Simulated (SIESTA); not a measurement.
The system is GeSe.

```xyz
8
Lattice="10.7900 0.0000 0.0000 0.0000 3.8200 0.0000 0.0000 0.0000 4.3800" Properties=species:S:1:pos:R:3 pbc="T T T"
Se    1.5969    0.9550    2.2031
Se    6.9919    0.9550    4.3669
Se    3.7981    2.8650    0.0131
Se    9.1931    2.8650    2.1769
Ge    9.4844    0.9550    0.4643
Ge    4.0894    0.9550    1.7257
Ge    6.7006    2.8650    2.6543
Ge    1.3056    2.8650    3.9157
```

Base run:

| Property | Result |
| --- | --- |
| Program | SIESTA 5.4.2 |
| Functional | LDA |
| Potentials or basis | PseudoDojo 0.4 standard (LDA files) |
| Basis | DZP (energy shift 0.002 Ry) |
| Grid cutoff | 800 Ry |
| Energy shift | 0.002 Ry |
| k mesh | 3 × 7 × 6 |
| Occupations | fermi-dirac, width 0.05 eV |
| Spin | no spin polarisation |

Its results: band gap on the k mesh 0.66 eV, indirect (least direct gap 0.74 eV); pressure 2.4 GPa; largest force 0.695 eV/Å.

Q: The run is repeated on the same cell with these changes: functional from LDA to AM05; potentials or basis from PseudoDojo 0.4 standard (LDA files) to PseudoDojo 0.4 standard (PBEsol files). What comes out?

A: Band gap on the k mesh 0.69 eV, indirect (least direct gap 0.76 eV); pressure 4.2 GPa; largest force 0.751 eV/Å.

Caveats: semicore shells carry a single zeta, which can move pressures by several GPa and volumes by a few percent; the basis of atomic orbitals isn't converged, which shifts pressures, moduli and gaps; the potentials were made for another functional, which shifts forces and pressure (some runs).

Wall-clock times with 8 atoms in the input: LDA band structure, 4.1 min; AM05 band structure, 4.5 min. They ran on one thread of Arm Neoverse V1. Each time covers all that its run computed. The hosts were shared with other jobs.
